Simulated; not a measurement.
TaNi3: a fit and a missing row

TaNi3, I4/mmm, a = 3.589 Å, c = 7.391 Å. The structure is a COD entry; whether it is the stable form wasn't checked. The program: PBEsol, PAW, 420 eV, Γ-centred 16×16×16 mesh on 4 atoms, Gaussian smearing 0.10 eV; no spin polarisation. Shape and atoms are relaxed at each volume; pressure is positive in compression.

```tsv
V (Å³/atom)	P (GPa)
10.473	41.92
10.830	28.69
11.187	17.51
11.544	8.04
11.901	0.01
12.259	?
12.616	-12.54
13.092	-18.86
```

Take V0 = 11.901 Å³/atom, count pressures from its P0 = 0.01 GPa, fit the third-order Birch–Murnaghan form to the other rows, and predict the missing pressure.

With the Eulerian strain f = ½[(V0/V)^(2/3) − 1] and y = (P − P0)/[3f(1 + 2f)^(5/2)], the form is the line y = B0 + 1.5 B0 (B0′ − 4) f. Rows (f, y): 0.04448, 253.8; 0.03244, 251.8; 0.02105, 250.0; 0.01026, 248.0; -0.01907, 241.8; -0.03080, 239.4. Means f = 0.009727, y = 247.47; Σ(Δf)² = 0.004324, ΣΔfΔy = 0.8376; the slope is their ratio. y = 245.6 + 193.7 f GPa, so B0 = 245.6 GPa and B0′ = 4 + 2 × (193.7)/(3 × 245.6) = 4.53. At V = 12.259, f = -0.00978, y = 243.71 and P = -6.80 GPa. The run gave -6.79 GPa, so the fit is 0.01 GPa too low, within the rms miss on the fitted rows (0.03 GPa).

Spin–orbit coupling is left out, which can shift energies with elements as heavy as these.

Wall time of the runs with 4 atoms in the input, where recorded: PBEsol fixed-volume relaxation (7 runs), 35 s to 2.6 min each; PBEsol cell relaxation, 3.5 min. They ran on one thread of AMD EPYC 9R45 (Zen 5) or Arm Neoverse V1. This isn't a like-for-like benchmark. The hosts were shared, so the times are rough. The program was a development build.
